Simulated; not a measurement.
## Ti5Si3 and a variant

Base: an entry of the Crystallography Open Database (COD), ions relaxed with PBE at fixed cell.

```yaml
crystal:
  lattice:
    - [7.46500, 0.00000, 0.00000]
    - [-3.73250, 6.46488, 0.00000]
    - [0.00000, 0.00000, 5.16200]
  atoms:
    - { symbol: Ti, position: [0.33333, 0.66667, 0.00000] }
    - { symbol: Ti, position: [0.66667, 0.33333, 0.50000] }
    - { symbol: Ti, position: [0.66667, 0.33333, 0.00000] }
    - { symbol: Ti, position: [0.33333, 0.66667, 0.50000] }
    - { symbol: Ti, position: [0.25071, 0.00000, 0.25000] }
    - { symbol: Ti, position: [0.25071, 0.25071, 0.75000] }
    - { symbol: Ti, position: [0.00000, 0.25071, 0.25000] }
    - { symbol: Ti, position: [0.74929, 0.00000, 0.75000] }
    - { symbol: Ti, position: [0.74929, 0.74929, 0.25000] }
    - { symbol: Ti, position: [0.00000, 0.74929, 0.75000] }
    - { symbol: Si, position: [0.60829, 0.00000, 0.25000] }
    - { symbol: Si, position: [0.60829, 0.60829, 0.75000] }
    - { symbol: Si, position: [0.00000, 0.60829, 0.25000] }
    - { symbol: Si, position: [0.39171, 0.00000, 0.75000] }
    - { symbol: Si, position: [0.39171, 0.39171, 0.25000] }
    - { symbol: Si, position: [0.00000, 0.39171, 0.75000] }
```

Atoms are numbered from 1 in the order listed; like atoms form one site, named after its first atom.

Computed with an electronic-structure code: DFT, PBE, plane waves and PAW, scalar-relativistic, 420 eV cutoff, Γ-centred 6×6×7 k-points, Fermi–Dirac smearing 0.05 eV.

(1) Variant: z compressed by 2 %, ions relaxed. What happens to the gradients (10²¹ V/m²)?

Results:

(1) 

```tsv
site	atoms	V_zz base	η base	V_zz variant	η variant
Ti1	1, 2, 3, 4	-1.25	0.00	-0.74	0.00
Ti5	5, 6, 7, 8, 9, …	-3.79	0.21	-3.30	0.53
Si	11, 12, 13, 14, 15, …	3.28	0.62	3.03	0.78
```

The largest change of V_zz is on Ti1, from -1.25 to -0.74. In per cent, |V_zz| changes by -13 on Ti, -8 on Si (all sites that start above 2). Where |V_zz| stays above 0.1, η moves most on Ti5, from 0.21 to 0.53.

The run finds no gap above 0.1 eV (a metal, or nearly one), so the gradients can move by 10 % or more with the k-mesh.

Cost: of two timed runs behind this (inputs of 16 atoms), the shorter needed 11 s of wall time and the longer 17 s, on 4 threads of AMD EPYC 9R45 (Zen 5). Launch command: `dft run input.yaml --threads 4 --pin off --max-ram 8192MiB --backend cpu --events-out ev --progress --plain --runs-dir out`. The hosts were shared with other jobs. The program was a development build.
